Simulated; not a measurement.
# GaN: Mg on a Ga site

Level of theory: DFT LDA, scalar-relativistic, plane waves, PAW. (420 eV cutoff, 2×2×2 k-mesh, shifted by half a step, Gaussian smearing of 0.01 eV, collinear spin in charge 0 alone)

Host crystal, relaxed:

```yaml
crystal:
  lattice:
    - [0.00000, 2.22770, 2.22770]
    - [2.22770, 0.00000, 2.22770]
    - [2.22770, 2.22770, 0.00000]
  atoms:
    - { symbol: Ga, position: [0.00000, 0.00000, 0.00000] }
    - { symbol: N, position: [0.25000, 0.25000, 0.25000] }
```

Supercell of 32 atoms, rows in host cell vectors: 1 1 1; 1 1 -3; -3 1 1. Atoms relax at the host's cell from a start displaced at random by 0.06 Å near the defect, so other minima may exist. The cell is small, so energies carry finite-size errors of tenths of an eV. The host's Kohn–Sham gap is 1.96 eV.

Defect: Mg on a Ga site at (0.000, 0.000, 0.000) of the host cell, charge 0.

**Question.** Give the relaxed supercell.

**Answer.**
```
Mg Ga N
1.0
     4.45540    4.45540    4.45540
    -4.45540   -4.45540    4.45540
     4.45540   -4.45540   -4.45540
Mg Ga N
1 15 16
Cartesian
  2.2329 -2.2313 -0.0006
  4.4625 -0.0014 0.0048
  0.0031 -2.2363 2.2292
  2.2381 -0.0014 2.2293
  4.4585 2.2295 2.2252
  2.2328 -2.2313 4.4550
  0.0031 -4.4609 0.0047
  0.0072 -6.6916 2.2251
  -2.2226 -2.2311 4.4548
  0.0072 -0.0055 4.4499
  2.2328 2.2242 4.4549
  0.0031 -0.0014 -0.0056
  -2.2277 -4.4569 2.2251
  2.2276 -4.4609 2.2292
  4.4626 -2.2259 2.2293
  2.2379 -4.4609 -2.2303
  3.4000 -3.3983 -1.1677
  5.5726 -1.1244 -1.1072
  1.0659 -3.3982 1.1664
  3.3997 -1.0644 1.1663
  5.5815 1.1175 1.1150
  3.3396 -3.3380 3.3392
  1.1261 -5.5710 -1.1073
  1.1261 1.1086 1.1062
  -1.1158 -3.3468 3.3481
  1.1261 -1.1244 3.3392
  3.3485 1.1175 3.3482
  1.0660 -1.0643 -1.1675
  -1.1158 -5.5799 1.1149
  -1.1158 -1.1157 5.5616
  1.1173 1.1175 5.5616
  -1.1070 -1.1244 1.1062
```
Around the defect: 4 N at 2.02 Å. The run ended with a moment of 1.00 μB, which may not be the ground spin state.

This zinc-blende form isn't the usual stable structure of the compound.

Cost: 3 runs of about 28 core-minutes in all, on AMD EPYC (Zen 3) (shared hosts).